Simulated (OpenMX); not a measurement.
# CaSi2 under changes of volume

One of the cells (22.449 Å³/atom); the others are scaled copies at fixed shape and fractional positions:

```
Ca Si
1.0
     1.91913    1.10801    5.27851
    -1.91913    1.10801    5.27851
     0.00000   -2.21602    5.27851
Ca Si
1 2
Direct
  0.00000 0.00000 0.00000
  0.19684 0.19684 0.19684
  0.80316 0.80316 0.80316
```

The cell is a database's computed one.

* Program: OpenMX 3.8.5
* Functional: LDA
* Potentials or basis: OpenMX 2013 LDA set, Ca9.0-s3p2d1, Si7.0-s2p2d1, fixed grid of 35 × 35 × 35 points
* k mesh: 9 × 9 × 9
* Occupations: fermi-dirac, width 0.05 eV
* Spin: no spin polarisation

| volume (Å³/atom) | energy over the lowest point (meV/atom) | largest force (eV/Å) |
| --- | --- | --- |
| 21.102 | 1.83 | 0.262 |
| 21.551 | 0.00 | 0.181 |
| 22.000 | 2.50 | 0.110 |
| 22.449 | 8.85 | 0.051 |
| 22.898 | 18.59 | 0.002 |
| 23.347 | 31.35 | 0.049 |
| 23.796 | ? | ? |

Q: What does the run at 23.796 Å³/atom give?

A: Energy over the lowest point 46.82 meV/atom; largest force 0.096 eV/Å.

Worked out: A Birch-Murnaghan fit of order 3 (a polynomial in V^(-2/3)) to the other rows has its minimum at 21.51 Å³/atom with B0 = V·E''(V) = 75 GPa and B' = 4.8 at fixed shape and positions, which overstates the stiffness. It gives 46.77 meV/atom at 23.796 Å³/atom, against the run's 46.82.

Energies are extrapolated to zero smearing.

Caveats: the basis of atomic orbitals isn't converged, which shifts pressures, moduli and gaps.

Cost: 7 timed runs behind this (LDA single point; inputs of 3 atoms) needed 2.1 to 2.5 min of wall time each (median 2.3 min), on one thread of Intel Xeon Platinum 8488C (Sapphire Rapids). Launch command: `openmx CaSi2.dat -nt 1 > CaSi2.std`. The hosts were shared with other jobs, which can slow a run.
